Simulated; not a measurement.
Property card for FeSb₂

Method: DFT PBE, scalar-relativistic, plane waves, PAW.

Settings: cutoff 420 eV, Γ-centred mesh 6×6×12 on the computed 6-atom cell, Gaussian smearing of 0.10 eV; no spin polarisation.

The structure is relaxed at this level of theory with its symmetry kept. Whether it is the stable form of this composition wasn't checked.

The structure is orthorhombic, space group Pnnm (No. 58). The conventional cell has a = 5.847 Å, b = 6.527 Å, c = 3.168 Å, α = 90.00°, β = 90.00°, γ = 90.00°. Fe (site symmetry 2/m) is surrounded by 6 Sb at 2.57 to 2.59 Å. Sb (site symmetry m) is surrounded by 3 Fe at 2.57 to 2.59 Å and 1 Sb at 2.93 Å.

| Property | Result |
| --- | --- |
| Volume per atom | 136.0 bohr³ |
| Formation energy from the elements' standard states (uncorrected) | -0.019 eV/atom |
| Kohn–Sham band gap | none (metal) |
| Density of states at the Fermi level | 0.22 states/eV per cell (so small that it hangs on the mesh: a semimetal, or crossings between mesh points) |
| Löwdin character within 0.5 eV of the Fermi level | Fe 3d 76 %, Sb 5p 20 % |
| Bader charges (e) | Fe (2 in the cell) -0.07, Sb (4 in the cell) 0.04 |

Spin-orbit coupling is left out, which matters for the bands of heavy elements.

A ferromagnetic start lost its moments in a first run, so spin was left out; other magnetic orders weren't tried.

Run times: 3 timed runs behind this took 18 s to 3.9 min of wall time each, on one thread (processor not recorded). For example: PBE single point, 3.9 min. Launch command of the longest: `dft run input.yaml --threads 1 --pin off --max-ram 2560MiB --backend cpu --events-out ev --progress --plain --runs-dir out`. The program was a development build.
